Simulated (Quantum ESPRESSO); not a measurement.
# HgSe (Fm-3m) in Quantum ESPRESSO: equation of state, part 2 of 2

Quantum ESPRESSO 7.5. The steps go on from the part before.

### 4 Single point, PBE, 24.02 Å³/atom

File pw.in:

```
&CONTROL
  calculation = 'scf'
  prefix = 'pwscf'
  outdir = './tmp'
  pseudo_dir = './pseudo'
  tprnfor = .true.
  tstress = .true.
  disk_io = 'nowf'
/
&SYSTEM
  ibrav = 0
  nat = 2
  ntyp = 2
  ecutwfc = 60
  ecutrho = 440
  nbnd = 20
  occupations = 'smearing'
  smearing = 'fd'
  degauss = 0.00367493
/
&ELECTRONS
  conv_thr = 4d-10
  electron_maxstep = 120
  mixing_beta = 0.5
/
ATOMIC_SPECIES
Hg   200.5920 Hg_ONCV_PBE-1.0.oncvpsp.upf
Se    78.9710 Se_pbe_v1.uspp.F.UPF
CELL_PARAMETERS angstrom
   0.0000000000    2.8851173723    2.8851173723
   2.8851173723    0.0000000000    2.8851173723
   2.8851173723    2.8851173723    0.0000000000
ATOMIC_POSITIONS crystal
Hg     0.0000000000    0.0000000000    0.0000000000
Se     0.5000000000    0.5000000000    0.5000000000
K_POINTS automatic
8 8 8 0 0 0
```

Potentials or basis: SSSP 1.3 efficiency PBE.

On the command line:

```bash
OMP_NUM_THREADS=1 pw.x -in pw.in > pw.out
```

pw.out:

```text
This program is part of the open-source Quantum ESPRESSO suite
     for quantum simulation of materials; please cite
[... 9 lines left out ...]
     --------------------
     sticks:   dense  smooth     PW     G-vecs:    dense   smooth      PW
     Sum        1801     967    301                50629    20179    3383

     Using Slab Decomposition

     bravais-lattice index     =            0
     lattice parameter (alat)  =       7.7104  a.u.
     unit-cell volume          =     324.1284 (a.u.)^3
     number of atoms/cell      =            2
     number of atomic types    =            2
     number of electrons       =        26.00
     number of Kohn-Sham states=           20
     kinetic-energy cutoff     =      60.0000  Ry
     charge density cutoff     =     440.0000  Ry
     scf convergence threshold =      4.0E-10
     mixing beta               =       0.5000
     number of iterations used =            8  plain     mixing
     Exchange-correlation= SLA  PW   PBE  PBE
                           (   1   4   3   4   0   0   0)

     celldm(1)=   7.710408  celldm(2)=   0.000000  celldm(3)=   0.000000
     celldm(4)=   0.000000  celldm(5)=   0.000000  celldm(6)=   0.000000

     crystal axes: (cart. coord. in units of alat)
               a(1) = (   0.000000   0.707107   0.707107 )
               a(2) = (   0.707107   0.000000   0.707107 )
               a(3) = (   0.707107   0.707107   0.000000 )

     reciprocal axes: (cart. coord. in units 2 pi/alat)
               b(1) = ( -0.707107  0.707107  0.707107 )
               b(2) = (  0.707107 -0.707107  0.707107 )
               b(3) = (  0.707107  0.707107 -0.707107 )

     PseudoPot. # 1 for Hg read from file:
     Hg_ONCV_PBE-1.0.oncvpsp.upf
     Pseudo is Norm-conserving, Zval = 20.0
     Generated using ONCVPSP code by D. R. Hamann
     Using radial grid of 1262 points,  8 beta functions with:
                l(1) =   0
                l(2) =   0
                l(3) =   1
                l(4) =   1
                l(5) =   2
                l(6) =   2
                l(7) =   3
                l(8) =   3

     PseudoPot. # 2 for Se read from file:
     Se_pbe_v1.uspp.F.UPF
     Pseudo is Ultrasoft + core correction, Zval =  6.0
     Generated by new atomic code, or converted to UPF format
     Using radial grid of  877 points,  6 beta functions with:
                l(1) =   0
                l(2) =   0
[... 24 lines left out ...]
        k(    4) = (   0.2651650   0.2651650  -0.2651650), wk =   0.0312500
        k(    5) = (  -0.3535534  -0.3535534   0.3535534), wk =   0.0156250
        k(    6) = (   0.1767767   0.0000000   0.0000000), wk =   0.0234375
[... 21 lines left out ...]
        k(   28) = (  -0.7071068   0.1767767  -0.0000000), wk =   0.0468750
        k(   29) = (  -0.7071068   0.3535534   0.0000000), wk =   0.0234375

     Dense  grid:    50629 G-vectors     FFT dimensions: (  54,  54,  54)

     Smooth grid:    20179 G-vectors     FFT dimensions: (  40,  40,  40)

     Initial potential from superposition of free atoms

     starting charge      25.9999, renormalised to      26.0000
     Starting wfcs are   14 randomized atomic wfcs +    6 random wfcs

     Self-consistent Calculation

     iteration #  1     ecut=    60.00 Ry     beta= 0.50
     Davidson diagonalization with overlap
     ethr =  1.00E-02,  avg # of iterations =  6.3

     Threshold (ethr) on eigenvalues was too large:
     Diagonalizing with lowered threshold

     Davidson diagonalization with overlap
     ethr =  2.93E-04,  avg # of iterations =  4.0

     total energy              =    -353.72822813 Ry
     estimated scf accuracy    <       0.07444602 Ry
[... 50 lines left out ...]
     iteration #  9     ecut=    60.00 Ry     beta= 0.50
     Davidson diagonalization with overlap
     ethr =  9.42E-12,  avg # of iterations =  2.0

     End of self-consistent calculation

          k = 0.0000 0.0000 0.0000 (  2637 PWs)   bands (ev):

  -104.6588 -52.9801 -52.9801 -52.9801  -3.4836   3.5246   3.5246   3.5446
     3.5446   3.5446   8.5431   8.8832   8.8832   8.8832  19.1081  19.1081
    19.1081  19.5980  19.5980  19.5980
[... 111 lines left out ...]
  -104.6588 -52.9809 -52.9807 -52.9804  -2.5340   3.3263   3.3654   3.6591
     3.8436   4.0510   5.6510   6.2668   8.4496  10.3957  16.0826  17.9552
    18.0747  19.4967  22.1602  24.7793

          k =-0.7071 0.0000 0.0000 (  2498 PWs)   bands (ev):

  -104.6588 -52.9810 -52.9805 -52.9805  -2.6346   3.3467   3.6613   3.8876
     3.8876   4.3495   5.6110   7.5379   7.5379   7.7592  16.0595  19.1806
    19.9565  19.9565  24.5323  24.9546

          k = 0.3536 0.1768 0.0000 (  2546 PWs)   bands (ev):
[... 31 lines left out ...]
  -104.6588 -52.9808 -52.9807 -52.9804  -2.5220   3.1460   3.3345   3.4978
     3.8214   3.9362   5.4388   6.9320   8.4015  12.0589  14.9332  17.1138
    17.3067  21.0690  21.1875  24.2163

          k =-0.7071 0.1768-0.0000 (  2550 PWs)   bands (ev):

  -104.6588 -52.9809 -52.9806 -52.9805  -2.5756   3.3810   3.4604   3.7327
     3.8877   4.2520   5.9565   6.3595   7.2895   9.9841  16.3358  17.8471
    18.5104  20.5347  23.1953  24.4957

          k =-0.7071 0.3536 0.0000 (  2520 PWs)   bands (ev):

  -104.6588 -52.9807 -52.9807 -52.9805  -2.5135   3.2162   3.5068   3.5068
     3.8878   4.1949   6.0458   6.6608   6.6608  11.9314  15.5821  17.2383
    17.2383  21.8368  21.8368  24.4601

     the Fermi energy is     9.9723 ev

!    total energy              =    -353.75258713 Ry
     estimated scf accuracy    <          6.0E-12 Ry
     smearing contrib. (-TS)   =      -0.00081189 Ry
     internal energy E=F+TS    =    -353.75177525 Ry

     The total energy is F=E-TS. E is the sum of the following terms:
     one-electron contribution =    -187.39589479 Ry
     hartree contribution      =      98.09980818 Ry
     xc contribution           =     -57.14627060 Ry
     ewald contribution        =    -207.30941804 Ry

     convergence has been achieved in   9 iterations

     Forces acting on atoms (cartesian axes, Ry/au):

     atom    1 type  1   force =    -0.00000000   -0.00000000   -0.00000000
     atom    2 type  2   force =     0.00000000    0.00000000    0.00000000

     Total force =     0.000000     Total SCF correction =     0.000000

     Computing stress (Cartesian axis) and pressure

          total   stress  (Ry/bohr**3)                   (kbar)     P=        5.41
   0.00003676  -0.00000000  -0.00000000            5.41       -0.00       -0.00
  -0.00000000   0.00003676  -0.00000000           -0.00        5.41       -0.00
  -0.00000000  -0.00000000   0.00003676           -0.00       -0.00        5.41

=------------------------------------------------------------------------------=
   JOB DONE.
=------------------------------------------------------------------------------=
```

Run time: 36 s. Hardware: 1 thread of AMD EPYC 7R13 (Zen 3), shared host; peak memory 0.27 GiB.

Results:

- Free energy: -4813.0491 eV
- Pressure: 0.5 GPa
- Band gap on the k mesh: none (metal or under the smearing width)

### 5 Single point, PBE, 24.51 Å³/atom

Edit pw.in of step 4 so:

```diff
@@ -29,5 +29,5 @@
 CELL_PARAMETERS angstrom
-   0.0000000000    2.8851173723    2.8851173723
-   2.8851173723    0.0000000000    2.8851173723
-   2.8851173723    2.8851173723    0.0000000000
+   0.0000000000    2.9046120000    2.9046120000
+   2.9046120000    0.0000000000    2.9046120000
+   2.9046120000    2.9046120000    0.0000000000
 ATOMIC_POSITIONS crystal
```

On the command line:

```bash
OMP_NUM_THREADS=1 pw.x -in pw.in > pw.out
```

Run time: 32 s. Hardware: 1 thread of AMD EPYC 7R13 (Zen 3), shared host; peak memory 0.27 GiB.

Results (log left out):

* Free energy: -4813.0492 eV
* Pressure: -0.6 GPa
* Band gap on the k mesh: none (metal or under the smearing width)

### 6 Single point, PBE, 25.00 Å³/atom

Edit pw.in of step 5 so:

```diff
@@ -29,5 +29,5 @@
 CELL_PARAMETERS angstrom
-   0.0000000000    2.9046120000    2.9046120000
-   2.9046120000    0.0000000000    2.9046120000
-   2.9046120000    2.9046120000    0.0000000000
+   0.0000000000    2.9238484017    2.9238484017
+   2.9238484017    0.0000000000    2.9238484017
+   2.9238484017    2.9238484017    0.0000000000
 ATOMIC_POSITIONS crystal
```

Potentials or basis: SSSP 1.3 efficiency PBE.

On the command line:

```bash
OMP_NUM_THREADS=1 pw.x -in pw.in > pw.out
```

It took 32 s on 1 thread of AMD EPYC 7R13 (Zen 3), shared host; peak memory 0.28 GiB.

It converged, with:

```
Free energy            : -4813.0425 eV
Pressure               : -1.6 GPa
Band gap on the k mesh : none (metal or under the smearing width)
```

### 7 Single point, PBE, 25.49 Å³/atom

Edit pw.in of step 6 so:

```diff
@@ -29,5 +29,5 @@
 CELL_PARAMETERS angstrom
-   0.0000000000    2.9238484017    2.9238484017
-   2.9238484017    0.0000000000    2.9238484017
-   2.9238484017    2.9238484017    0.0000000000
+   0.0000000000    2.9428349622    2.9428349622
+   2.9428349622    0.0000000000    2.9428349622
+   2.9428349622    2.9428349622    0.0000000000
 ATOMIC_POSITIONS crystal
```

On the command line:

```bash
OMP_NUM_THREADS=1 pw.x -in pw.in > pw.out
```

Run time: 30 s. Hardware: 1 thread of AMD EPYC 7R13 (Zen 3), shared host; peak memory 0.28 GiB.

It converged, with:

```
Free energy            : -4813.0299 eV
Pressure               : -2.6 GPa
Band gap on the k mesh : none (metal or under the smearing width)
```

### 8 Single point, PBE, 25.98 Å³/atom

Edit pw.in of step 7 so:

```diff
@@ -29,5 +29,5 @@
 CELL_PARAMETERS angstrom
-   0.0000000000    2.9428349622    2.9428349622
-   2.9428349622    0.0000000000    2.9428349622
-   2.9428349622    2.9428349622    0.0000000000
+   0.0000000000    2.9615796394    2.9615796394
+   2.9615796394    0.0000000000    2.9615796394
+   2.9615796394    2.9615796394    0.0000000000
 ATOMIC_POSITIONS crystal
```

On the command line:

```bash
OMP_NUM_THREADS=1 pw.x -in pw.in > pw.out
```

It took 32 s on 1 thread of AMD EPYC 7R13 (Zen 3), shared host; peak memory 0.29 GiB.

Results (log left out):

- Free energy: -4813.0121 eV
- Pressure: -3.4 GPa
- Band gap on the k mesh: none (metal or under the smearing width)

### 9 Equation of state, PBE

Potentials or basis: SSSP 1.3 efficiency PBE.

No new run: the results of the series are fitted here.

Results:

```yaml
Equilibrium_volume: 24.26 Å³/atom
Bulk_modulus: 58 GPa
Pressure_derivative_of_the_bulk_modulus: 5.3
```

Energy against volume, from the lowest point:
| volume (Å³/atom) | energy (meV/atom) |
| --- | --- |
| 23.035 | 11.98 |
| 23.525 | 3.83 |
| 24.015 | 0.01 |
| 24.506 | 0.00 |
| 24.996 | 3.34 |
| 25.486 | 9.64 |
| 25.976 | 18.53 |

The run has no spin-orbit coupling, so splittings on Hg are missing.
